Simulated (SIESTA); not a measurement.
Crystal: HfS2.

```xyz
3
Lattice="3.6397 0.0000 0.0000 -1.8198 3.1520 0.0000 0.0000 0.0000 6.0556" Properties=species:S:1:pos:R:3 pbc="T T T"
Hf    0.0000    0.0000    0.0000
S     0.0000    2.1014    1.4294
S     1.8198    1.0507    4.6262
```

The cell is a database's computed one.

```yaml
Program: SIESTA 5.4.2
Task: relaxation of cell and atoms
Functional: LDA
Potentials_or_basis: PseudoDojo 0.4 standard (LDA files)
Basis: DZP (energy shift 0.002 Ry)
Grid_cutoff: 800 Ry
Energy_shift: 0.002 Ry
k_mesh: 8 × 8 × 5
Occupations: fermi-dirac, width 0.05 eV
Spin: no spin polarisation
```

At the start: pressure -3.9 GPa; volume 23.16 Å³/atom.

Q: How do energy, volume and symmetry change on relaxing?

A: Over 12 steps the energy falls by 35.4 meV/atom and the volume is 20.29 Å³/atom (-12.4 %); space group P-3m1 (No. 164, to 0.05 Å).

Step by step:
```csv
step,energy change (eV),largest force (eV/Å),pressure (GPa),volume (Å³)
1,0.0000,0.0360,-3.89,69.47
2,-0.0130,0.0653,-3.10,68.92
3,-0.0403,0.4298,0.10,66.62
4,-0.0458,0.4145,0.31,66.23
5,-0.0650,0.1131,0.23,64.46
6,-0.0668,0.0480,-0.17,64.49
7,-0.0716,0.0824,-1.04,64.41
8,-0.0790,0.2039,-1.79,63.91
9,-0.0920,0.3445,-2.38,62.36
10,-0.0998,0.2790,-1.75,61.43
11,-0.1060,0.0365,-0.28,60.93
12,-0.1062,0.0013,0.00,60.88
```

Final structure:
```cif
data_structure
_symmetry_space_group_name_H-M 'P 1'
_symmetry_Int_Tables_number 1
_cell_length_a 3.5467
_cell_length_b 3.5467
_cell_length_c 5.5889
_cell_angle_alpha 90.000
_cell_angle_beta 90.000
_cell_angle_gamma 120.000
_cell_volume 60.88
loop_
_atom_site_label
_atom_site_type_symbol
_atom_site_fract_x
_atom_site_fract_y
_atom_site_fract_z
_atom_site_occupancy
Hf1 Hf 0.00000 0.00000 0.00000 1
S1 S 0.33333 0.66667 0.26145 1
S2 S 0.66667 0.33333 0.73855 1
```

Caveat: semicore shells carry a single zeta, which can move pressures by several GPa and volumes by a few percent; the basis of atomic orbitals isn't converged, which shifts pressures, moduli and gaps.

The LDA cell relaxation behind this (3 atoms in its input) took 9 min of wall time on one thread of Arm Neoverse V1. The host was shared with other jobs.
